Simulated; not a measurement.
The system is LaP.

```
CELL_PARAMETERS angstrom
0.00000 3.01250 3.01250
3.01250 0.00000 3.01250
3.01250 3.01250 0.00000
ATOMIC_POSITIONS crystal
La 0.00000 0.00000 0.00000
P 0.50000 0.50000 0.50000
```

Base run:

- Program: an electronic-structure code
- Functional: HSE06
- Potentials or basis: built-in PAW
- Cutoff: 420 eV (not typed: the program's choice for these potentials)
- k mesh: 6 × 6 × 6
- Occupations: fermi-dirac, width 0.05 eV
- Spin: no spin polarisation

Its results: band gap on the k mesh 0.08 eV, indirect (least direct gap 0.44 eV); pressure 0.9 GPa.

Task: The run is repeated on the same cell with these changes: functional from HSE06 to PBE0. What comes out?

Result: Band gap on the k mesh 0.66 eV, indirect (least direct gap 1.03 eV); pressure 1.1 GPa.

Caveats: the magnetic or orbital state may not be the lowest; spin-orbit coupling is left out, which moves the levels of the heavy elements; the PAW data sets come from PBE, with cores solved anew for the run's functional, which leaves a small shift of forces and pressure; the thresholds are loose for stress.

Wall-clock times with 2 atoms in the input: PBE0 single point, 29 s; HSE06 band structure, 69 s. They ran on one NVIDIA H100 GPU, with 2 threads of AMD EPYC 7R13 (Zen 3). This isn't a like-for-like benchmark. The hosts were shared with other jobs. The program was a development build.
